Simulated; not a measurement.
Cu:

```xyz
1
Lattice="0.0000 1.8075 1.8075 1.8075 0.0000 1.8075 1.8075 1.8075 0.0000" Properties=species:S:1:pos:R:3 pbc="T T T"
Cu    0.0000    0.0000    0.0000
```

Base run:

| Property | Result |
| --- | --- |
| Program | unnamed code |
| Functional | PBE |
| Potentials or basis | all-electron LAPW, scalar-relativistic |
| Cutoff | 295 eV |
| Density cutoff | 1178 eV |
| Basis error allowed | 0.001 eV/atom |
| k mesh | 13 × 13 × 13 |
| Occupations | fermi-dirac, width 0.05 eV |
| Spin | no spin polarisation |

Its results: pressure 1.6 GPa.

**Question.** After a change of settings the same cell gave: pressure 6.6 GPa. Which change was it?
A. functional from PBE to PBEsol; occupations from fermi-dirac, width 0.05 eV to gaussian, width 0.1 eV
B. occupations from fermi-dirac, width 0.05 eV to gaussian, width 0.018 eV
C. functional from PBE to RPBE
D. functional from PBE to r2SCAN

**Answer.** C.

RPBE binds less tightly than PBE, so the same cell stands under more pressure.

Not every run made on this cell is shown here.

Time and hardware: 10 timed runs behind this needed 4.7 to 7 s of wall time each (median 5.6 s), on one thread of various Arm Neoverse and Intel Xeon processors. The hosts were shared with other jobs. The program was a development build.
